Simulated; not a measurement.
**ScPt$_{3}$: eigenvalues along the path**

```yaml
crystal:
  lattice:
    - [3.92746, 0.00000, 0.00000]
    - [0.00000, 3.92746, 0.00000]
    - [0.00000, 0.00000, 3.92746]
  atoms:
    - { symbol: Sc, position: [0.00000, 0.00000, 0.00000] }
    - { symbol: Pt, position: [0.00000, 0.50000, 0.50000] }
    - { symbol: Pt, position: [0.50000, 0.00000, 0.50000] }
    - { symbol: Pt, position: [0.50000, 0.50000, 0.00000] }
```

Atom numbers follow the list: Sc1, Pt2, Pt3, Pt4.

The cell is COD entry 1523300, as deposited and not checked against the literature; nothing was relaxed. The listed cell was then made from it by scaling, straining or moving an atom.

Spin polarisation is left out, and whether a magnetic state lies lower isn't shown here.

Spin–orbit coupling is left out, though it moves levels of the heavy atoms by tenths of an eV or more.

Level of theory: DFT, PBEsol, all-electron LAPW, scalar-relativistic.

Numerical set-up: a Γ-centred 9×9×9 k mesh, Fermi–Dirac smearing of 0.03 eV, basis error target 0.5 meV/atom, no spin polarisation.

Path points, in fractions of the reciprocal vectors: Γ (0.000, 0.000, 0.000), X (0.000, 0.500, 0.000), M (0.500, 0.500, 0.000), R (0.500, 0.500, 0.500). Levels in eV from the Fermi level; bands 53 to 79, counted from the lowest band of the run. The gap is zero.

```
# k(1/Å) point b53 b54 b55 b56 b57 b58 b59 b60 b61 b62 b63 b64 b65 b66 b67 b68 b69 b70 b71 b72 b73 b74 b75 b76 b77 b78 b79
0.000 Γ -9.39 -6.60 -6.30 -6.30 -6.03 -6.03 -6.03 -2.88 -2.88 -2.88 -1.08 -1.08 0.01 0.52 0.52 0.52 2.40 2.40 2.40 3.45 3.45 4.58 4.58 4.58 9.39 9.39 11.34
0.160 - -9.25 -6.51 -6.24 -6.19 -5.99 -5.95 -5.95 -2.95 -2.84 -2.84 -1.19 -1.07 -0.10 0.00 0.00 0.52 1.61 2.62 2.62 3.39 3.59 4.57 4.77 4.77 8.92 9.87 11.44
0.320 - -8.87 -6.28 -6.10 -5.87 -5.86 -5.71 -5.71 -3.16 -2.76 -2.76 -1.51 -1.05 -0.94 -0.94 -0.44 0.17 0.52 2.58 2.58 3.22 3.51 4.54 5.53 5.53 8.13 10.53 11.38
0.480 - -8.27 -5.99 -5.89 -5.67 -5.38 -5.31 -5.31 -3.45 -2.76 -2.76 -1.98 -1.77 -1.77 -1.27 -1.21 -0.80 0.52 2.21 2.21 3.01 3.24 4.51 6.68 6.68 7.51 10.60 10.93
0.640 - -7.59 -5.88 -5.62 -5.47 -4.85 -4.77 -4.77 -3.72 -3.23 -3.23 -2.56 -2.25 -2.06 -2.06 -1.74 -0.84 0.52 1.86 1.86 2.84 2.98 4.49 7.16 7.91 7.91 10.16 10.16
0.800 X -7.22 -5.91 -5.50 -5.38 -4.58 -4.32 -4.32 -3.84 -3.75 -3.75 -2.91 -2.53 -2.06 -2.06 -2.04 -0.83 0.52 1.72 1.72 2.77 2.87 4.48 7.05 8.90 8.90 9.33 9.33
0.960 - -7.11 -5.85 -5.42 -5.33 -4.58 -4.32 -4.31 -3.92 -3.82 -3.74 -2.87 -2.73 -2.04 -1.98 -1.79 -0.96 0.21 1.75 1.88 2.72 2.93 4.22 6.58 8.18 9.14 9.17 9.67
1.120 - -6.81 -5.72 -5.18 -5.18 -4.62 -4.30 -4.25 -4.18 -3.78 -3.73 -2.96 -2.90 -1.97 -1.92 -1.38 -1.32 -0.40 1.79 2.11 2.55 3.06 3.63 5.93 6.78 9.50 9.81 10.53
1.280 - -6.35 -5.62 -4.96 -4.82 -4.60 -4.55 -4.27 -4.01 -3.74 -3.72 -3.00 -3.00 -2.05 -1.87 -1.84 -1.11 -1.04 1.85 2.26 2.30 3.00 3.09 5.55 5.85 9.81 10.78 11.24
1.440 - -5.86 -5.60 -4.79 -4.74 -4.45 -4.36 -4.24 -4.02 -3.71 -3.71 -3.16 -2.74 -2.38 -2.33 -1.75 -1.53 -1.11 1.96 2.09 2.33 2.53 2.98 5.41 5.46 10.28 11.21 11.92
1.600 M -5.61 -5.61 -4.88 -4.64 -4.33 -4.22 -4.09 -4.09 -3.71 -3.71 -3.32 -2.60 -2.51 -2.51 -1.72 -1.70 -1.24 2.02 2.02 2.35 2.35 2.90 5.37 5.39 10.82 11.20 11.20
1.826 - -6.24 -5.33 -4.92 -4.84 -4.62 -4.35 -4.17 -4.11 -4.10 -3.34 -3.02 -2.62 -2.41 -2.20 -1.86 -1.35 -0.96 1.99 2.08 2.42 2.59 3.06 5.37 5.58 10.21 11.08 11.23
2.052 - -7.34 -5.39 -5.29 -5.24 -5.21 -4.81 -4.45 -3.94 -3.86 -2.91 -2.57 -2.20 -2.07 -1.98 -1.48 -0.67 -0.54 1.98 2.28 2.61 3.16 3.40 5.33 6.34 8.86 10.34 11.17
2.279 - -8.39 -5.97 -5.78 -5.75 -5.64 -5.45 -5.24 -3.43 -2.75 -2.55 -2.39 -1.62 -1.51 -1.31 -0.74 -0.05 0.19 2.09 2.76 2.81 3.71 3.82 5.18 6.76 7.64 10.74 10.87
2.505 - -9.12 -6.43 -6.16 -6.12 -5.93 -5.88 -5.85 -3.03 -2.81 -2.79 -1.24 -1.12 -0.57 -0.29 -0.16 0.37 1.53 2.29 2.77 3.32 3.71 4.36 4.83 5.14 8.86 9.87 11.43
2.731 Γ -9.39 -6.60 -6.30 -6.30 -6.03 -6.03 -6.03 -2.88 -2.88 -2.88 -1.08 -1.08 0.01 0.52 0.52 0.52 2.40 2.40 2.40 3.45 3.45 4.58 4.58 4.58 9.39 9.39 11.34
3.008 - -9.00 -6.35 -6.08 -6.08 -5.87 -5.78 -5.78 -3.12 -2.77 -2.77 -1.22 -1.22 -0.76 -0.76 -0.42 0.35 1.47 2.46 2.46 3.42 3.42 4.72 4.72 5.20 9.29 9.29 11.77
3.285 - -8.00 -5.75 -5.68 -5.68 -5.35 -4.94 -4.94 -3.64 -2.79 -2.79 -2.46 -2.46 -1.59 -1.56 -1.56 0.23 0.25 2.33 2.33 2.73 2.73 5.04 5.04 5.59 8.58 8.58 10.64
3.562 - -7.06 -5.72 -5.72 -5.44 -4.40 -4.16 -4.16 -3.54 -3.27 -3.27 -2.78 -2.54 -2.54 -1.84 -1.84 -0.24 0.14 1.95 1.95 2.53 2.53 4.84 4.84 5.00 7.65 7.65 9.54
3.839 - -6.79 -6.45 -6.45 -5.83 -3.98 -3.98 -3.59 -3.39 -2.81 -2.81 -2.33 -2.33 -1.80 -1.37 -1.37 -0.03 0.08 1.41 1.41 2.64 2.64 3.74 4.28 4.28 7.26 7.26 8.19
4.117 R -6.78 -6.78 -6.78 -6.05 -3.88 -3.88 -3.88 -2.92 -2.92 -2.92 -2.24 -2.24 -0.50 0.06 0.06 0.06 0.33 0.33 0.33 2.72 2.72 2.72 4.05 4.05 7.21 7.21 7.21
4.343 - -6.74 -6.64 -6.51 -5.90 -3.96 -3.92 -3.70 -3.19 -2.95 -2.79 -2.35 -2.23 -1.53 -1.03 -0.92 -0.17 0.01 1.27 1.31 2.66 2.67 3.51 4.00 4.37 7.07 7.47 7.86
4.569 - -6.65 -6.26 -5.80 -5.49 -4.30 -4.08 -3.64 -3.28 -3.14 -3.14 -2.75 -2.42 -2.40 -1.89 -1.71 -0.84 -0.13 1.85 2.02 2.54 2.55 3.81 4.83 5.38 6.74 7.85 9.69
4.795 - -6.71 -5.87 -5.00 -4.89 -4.88 -4.66 -4.33 -3.74 -3.57 -3.48 -2.76 -2.36 -2.32 -2.09 -1.87 -1.11 -0.25 1.91 2.31 2.42 2.83 3.56 6.41 6.42 6.86 8.06 12.14
5.022 - -7.03 -5.82 -5.34 -5.25 -4.55 -4.53 -4.10 -4.08 -3.81 -3.75 -2.78 -2.77 -2.08 -1.99 -1.60 -1.12 0.04 1.79 1.99 2.68 2.97 3.99 6.52 8.02 8.42 8.48 10.53
5.248 X -7.22 -5.91 -5.50 -5.38 -4.58 -4.32 -4.32 -3.84 -3.75 -3.75 -2.91 -2.53 -2.06 -2.06 -2.04 -0.83 0.52 1.72 1.72 2.77 2.87 4.48 7.05 8.90 8.90 9.33 9.33
6.379 R -6.78 -6.78 -6.78 -6.05 -3.88 -3.88 -3.88 -2.92 -2.92 -2.92 -2.24 -2.24 -0.50 0.06 0.06 0.06 0.33 0.33 0.33 2.72 2.72 2.72 4.05 4.05 7.21 7.21 7.21
6.539 - -6.71 -6.71 -6.70 -5.97 -3.90 -3.90 -3.81 -2.99 -2.92 -2.92 -2.33 -2.20 -0.93 -0.71 -0.71 -0.07 0.09 1.00 1.00 2.70 2.70 3.20 3.94 4.27 7.31 7.38 7.38
6.699 - -6.49 -6.49 -6.44 -5.74 -3.96 -3.96 -3.60 -3.19 -2.94 -2.94 -2.61 -2.08 -1.79 -1.57 -1.57 -0.40 -0.40 1.57 1.57 2.63 2.63 3.66 4.12 4.71 7.70 7.93 7.93
6.859 - -6.15 -6.15 -6.02 -5.37 -4.05 -4.05 -3.50 -3.27 -3.06 -3.03 -3.03 -2.65 -2.26 -2.26 -1.91 -0.89 -0.86 1.87 1.87 2.52 2.52 3.31 4.88 5.09 8.55 8.94 8.94
7.019 - -5.79 -5.79 -5.45 -4.87 -4.11 -4.11 -4.03 -3.65 -3.42 -3.42 -3.18 -2.86 -2.50 -2.50 -1.76 -1.41 -1.14 1.99 1.99 2.40 2.40 3.02 5.26 5.32 9.85 10.26 10.26
7.179 M -5.61 -5.61 -4.88 -4.64 -4.33 -4.22 -4.09 -4.09 -3.71 -3.71 -3.32 -2.60 -2.51 -2.51 -1.72 -1.70 -1.24 2.02 2.02 2.35 2.35 2.90 5.37 5.39 10.82 11.20 11.20
```

The run behind this (4 atoms in its input) needed 2 min of wall time on one thread of Arm Neoverse V1, with a peak memory of 0.7 GiB. Command: `dft run input.yaml --threads 1 --pin off --max-ram 4096MiB --backend cpu --events-out ev --progress --plain --runs-dir out`. The host was shared, so the time is rough. The program was a development build.
